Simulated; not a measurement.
Input and command of a calculation (plane waves; scalar-relativistic PAW potentials unless the input names others):

```yaml
crystal:
  lattice:
    - [5.7687171491, 0.0, -0.0697793813]
    - [0.0, 5.5609768844, 0.0]
    - [-0.0816984531, 0.0, 5.765422246]
  atoms:
    - { symbol: Sn, position: [0.4614960571, 0.5, 0.5071454554] }
    - { symbol: H, position: [0.9073409407, 0.0, 0.2270052845] }
    - { symbol: H, position: [0.8063071583, 0.838486177, 0.9754452732] }
    - { symbol: H, position: [0.8063071583, 0.161513823, 0.9754452732] }
    - { symbol: H, position: [0.2274673646, 0.8487223987, 0.0025903976] }
    - { symbol: H, position: [0.2274673646, 0.1512776013, 0.0025903976] }
    - { symbol: H, position: [0.1387856252, 0.0, 0.7681967992] }
    - { symbol: C, position: [0.8963345413, 0.0, 0.0375433489] }
    - { symbol: "N", position: [0.1354563934, 0.0, 0.9475169001] }
    - { symbol: Cl, position: [0.4250372949, 0.5, 0.0433223758] }
    - { symbol: Cl, position: [0.4292650943, 0.0, 0.4743030228] }
    - { symbol: Cl, position: [0.0170130073, 0.5, 0.5434514715] }
basis:
  ecutwfc: 420
  ecutrho_ratio: 8
kpoints:
  mp_grid: { grid: [4, 4, 4] }
hamiltonian:
  xc: pbe
  dispersion: d3bj
scf:
  occupations: { method: gaussian, width: 0.02 }
  mixing: { algorithm: msr1, beta: 0.5 }
output:
  forces: true
  eigenvalues: true
  stress: true
```

```bash
dft run input.yaml --threads 2 --pin off --max-ram 5120MiB --backend cpu --events-out ev --progress --plain --runs-dir out
```

Abridged log:
```
Pseudopotentials: kind: paw
Pseudopotential: Sn, paw, valence charge 14, recommended cutoff 420 eV (normal)
Pseudopotential: H, paw, valence charge 1, recommended cutoff 420 eV (normal)
Pseudopotential: C, paw, valence charge 4, recommended cutoff 420 eV (normal)
Pseudopotential: N, paw, valence charge 5, recommended cutoff 420 eV (normal)
Pseudopotential: Cl, paw, valence charge 7, recommended cutoff 420 eV (normal)
Functional definition: PBE
Crystal: 12 atoms, lattice volume = 184.921 Å³
Basis set: ecut = 420 eV, 3655 PW (Γ), exchange–correlation on 120×108×120 points (8 copies of the dense FFT grid, shifted against one another)
Bands: 37, of which v1, the nominal top of the filled ones, is band 25 counted from 1 (24 counted from 0)
Symmetry: 2 space group operations
Space group: Pm (ITA 6), of the structure as read, at distance tolerance 5.7e-5 Å
k-points: 30 of 64 (time reversal used)
Initial density: superposition of atomic densities (neutral atoms: chi_scale 0, normalization atom), corrected by the library's trained network
Initial wavefunctions: pseudopotential atomic-orbital guess
Functional: x = pbe(κ = 0.804, μ = 0.21951497), c = pbe(β = 0.06672455)
SCF iter   1: F=—  HF=-10000.958423 eV  |F-HF|=—  |Δ(HF+E_count)|=         —  Δρ=1.88e-3  dr2=6.55e-3  ethr=1.77e-3  ⟨swp⟩=7.0  Hψ=5730  notcnv=0  defer=15
SCF iter   2: F=—  HF=-10000.956415 eV  |F-HF|=—  |Δ(HF+E_count)|=   2.01e-3  Δρ=8.00e-4  dr2=9.46e-4  ethr=1.31e-5  ⟨swp⟩=2.1  Hψ=2269  notcnv=0  defer=197
SCF iter   3: F=—  HF=-10000.956449 eV  |F-HF|=—  |Δ(HF+E_count)|=   3.42e-5  Δρ=2.58e-4  dr2=1.19e-4  ethr=1.89e-6  ⟨swp⟩=2.0  Hψ=1553  notcnv=0  defer=107
automatic band count: iteration 3 solves 34 bands in place of 37: the levels show a gap, and the empty bands left out lie too high to hold charge; the band table lists the bands solved (type scf.n_extra_bands for more)
SCF iter   4: F=—  HF=-10000.956549 eV  |F-HF|=—  |Δ(HF+E_count)|=   1.00e-4  Δρ=8.02e-5  dr2=1.48e-5  ethr=2.39e-7  ⟨swp⟩=2.0  Hψ=1379  notcnv=0  defer=107
SCF iter   5: F=—  HF=-10000.956495 eV  |F-HF|=—  |Δ(HF+E_count)|=   5.37e-5  Δρ=3.16e-5  dr2=2.07e-6  ethr=2.96e-8  ⟨swp⟩=2.0  Hψ=1663  notcnv=0  defer=107
SCF iter   6: F=—  HF=-10000.956496 eV  |F-HF|=—  |Δ(HF+E_count)|=   1.25e-6  Δρ=8.98e-6  dr2=2.01e-7  ethr=4.13e-9  ⟨swp⟩=2.0  Hψ=1509  notcnv=0  defer=107
SCF iter   7: F=-10000.956497 eV  HF=-10000.956497 eV  |F-HF|=1.96e-8  |Δ(HF+E_count)|=   2.46e-7  Δρ=2.32e-6  dr2=1.41e-8  ethr=2.00e-10  ⟨swp⟩=10.9  Hψ=4939  notcnv=0
SCF 1 converged in 7 iterations: F = -10000.956497 eV  dr2 = 1.41e-8
SCF converged after 7 iterations
Free energy (F): -10000.956497 eV
Harris-Foulkes:  -10000.956497 eV  (|F-HF|=1.96e-8)
Internal energy: -10000.956497 eV  (E = F + TS)
E sigma→0 (E₀):  -10000.956497 eV
Fermi energy:    3.494143 eV
  E_disp       = -1.116542  (pairwise vdW)
--- Forces (eV/Å), atoms counted from 1 ---
  atom   1  Sn     0.00252765     0.00000000    -0.00457009
  atom   2  H     -0.00075847     0.00000000     0.00677781
  atom   3  H     -0.00345184    -0.00380839    -0.00037146
  atom   4  H     -0.00345184     0.00380839    -0.00037146
  atom   5  H     -0.00133915    -0.00546796     0.00421043
  atom   6  H     -0.00133915     0.00546796     0.00421043
  atom   7  H     -0.00065871     0.00000000     0.00127643
  atom   8  C     -0.00448261     0.00000000    -0.00089253
  atom   9  N      0.01212998     0.00000000    -0.01245111
  atom  10  Cl     0.00335017     0.00000000     0.00341536
  atom  11  Cl     0.00116708     0.00000000    -0.00260059
  atom  12  Cl    -0.00363405     0.00000000     0.00133820
--- Stress (GPa, compression-positive) ---
       -0.070245       0.000000      -0.023598
        0.000000      -0.057973       0.000000
       -0.023598       0.000000      -0.072736
  P = ⅓ Tr σ = -0.0670 GPa (-0.670 kbar)
```

Apart from outputs, empty bands and the relaxation, which only the reference makes, the input differs from a reference run on usual settings in basis.ecutrho_ratio: not typed → 8; scf.mixing.algorithm: not typed → "msr1"; scf.mixing.beta: not typed → 0.5. The reference, at the same geometry, ended its own course with pressure -0.07 GPa, largest force 0.017 eV/Å, gap on the mesh 2.01 eV. This run converged in 7 SCF iterations with an energy at zero smearing within 0.01 meV/atom of the reference's, pressure -0.07 GPa, largest force 0.017 eV/Å, gap on the mesh 2.01 eV.

Time: 7.2 s on 2 threads of Arm Neoverse V2 (shared host), peak memory 0.59 GiB.